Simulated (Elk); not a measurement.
Files that Elk wrote for V, in atomic units. Theory: Elk 11.2.3 with local patches, DFT, PBE, all-electron APW+lo, Dirac cores, scalar-relativistic bands.

```
CELL_PARAMETERS angstrom
-1.49120 1.49120 1.49120
1.49120 -1.49120 1.49120
1.49120 1.49120 -1.49120
ATOMIC_POSITIONS crystal
V 0.00000 0.00000 0.00000
```

The cell is the one relaxed in the Materials Project (mp-146), not relaxed further here; entries there can be hypothetical.

Settings: a Γ-centred 13×13×13 k mesh, Fermi–Dirac smearing of 0.0544 eV, R·Kmax = 8 on the mean sphere radius, lmax = 10, no spin polarisation; no run of a second program bears this one out, and levels, gaps and moments can depend on Elk's basis and start.

Spin polarisation is left out, and whether a magnetic state lies lower isn't shown here.

EVALCORE.OUT

```
Species :    1 (V), atom :    1
 n =  1, l =  0, k =  1 :   -196.4920933    
 n =  2, l =  0, k =  1 :   -21.52590111    
 n =  2, l =  1, k =  1 :   -18.04385728    
 n =  2, l =  1, k =  2 :   -17.78298210
```

LINENGY.OUT

```
Species : 1 (V), atom : 1
 APW functions :
  l = 0, energy derivative = 0 :   0.1500000000    
  l = 1, energy derivative = 0 :   0.1500000000    
  l = 2, energy derivative = 0 :   0.1500000000    
  l = 3, energy derivative = 0 :   0.1500000000    
  l = 4, energy derivative = 0 :   0.1500000000    
  l = 5, energy derivative = 0 :   0.1500000000    
  l = 6, energy derivative = 0 :   0.1500000000    
  l = 7, energy derivative = 0 :   0.1500000000    
  l = 8, energy derivative = 0 :   0.1500000000    
  l = 9, energy derivative = 0 :   0.1500000000    
  l = 10, energy derivative = 0 :   0.1500000000    
 local-orbital functions :
  l.o. = 1, l = 0, energy derivative = 0 :   0.1500000000    
  l.o. = 1, l = 0, energy derivative = 1 :   0.1500000000    
  l.o. = 2, l = 1, energy derivative = 0 :   0.1500000000    
  l.o. = 2, l = 1, energy derivative = 1 :   0.1500000000    
  l.o. = 3, l = 2, energy derivative = 0 :   0.1500000000    
  l.o. = 3, l = 2, energy derivative = 1 :   0.1500000000    
  l.o. = 4, l = 0, energy derivative = 0 :   0.1500000000    
  l.o. = 4, l = 0, energy derivative = 0 :   -1.956027891    
  l.o. = 5, l = 1, energy derivative = 0 :   0.1500000000    
  l.o. = 5, l = 1, energy derivative = 0 :  -0.9916427511    
  l.o. = 6, l = 2, energy derivative = 0 :   0.1500000000    
  l.o. = 6, l = 2, energy derivative = 1 :   0.1500000000    
  l.o. = 6, l = 2, energy derivative = 2 :   0.1500000000
```

Question: The reference level, the Fermi level, lies at 0.37668 Ha. How far below it, in eV, is the 1s level of the first atom?

Answer: 5357.1 eV.

The Elk run behind this took 15 s on one thread (processor not recorded).
